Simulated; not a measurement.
Crystal: TaC.

```xyz
2
Lattice="0.0000 2.2230 2.2230 2.2230 0.0000 2.2230 2.2230 2.2230 0.0000" Properties=species:S:1:pos:R:3 pbc="T T T"
Ta    0.0000    0.0000    0.0000
C     2.2230    2.2230    2.2230
```

Base run:

```yaml
Program: an electronic-structure code
Functional: PBEsol
Potentials_or_basis: all-electron LAPW, scalar-relativistic
Cutoff: 330 eV (chosen from the basis error)
Basis_error_allowed: 0.001 eV/atom
k_mesh: 10 × 10 × 10
Occupations: fermi-dirac, width 0.05 eV
Spin: no spin polarisation
Hubbard_terms: Ta d U = 6 eV
```

Its results: band gap on the k mesh none (metal or under the smearing width); pressure 3.3 GPa.

**Question.** The run is repeated on the same cell with these changes: hubbard terms from Ta d U = 6 eV to Ta d U = 8 eV. What comes out?

**Answer.** Band gap on the k mesh none (metal or under the smearing width); pressure 5.4 GPa.

Caveats: U is the effective U less J, on atomic orbitals that reach past the spheres; U without spin polarisation on a metal has little footing; the U is typed as a test and isn't derived for this compound.

Timing: two timed runs behind this (inputs of 2 atoms) took 12 s of wall time each, on one thread of Intel Xeon Platinum 8488C (Sapphire Rapids). The hosts were shared with other jobs. The program was a development build.
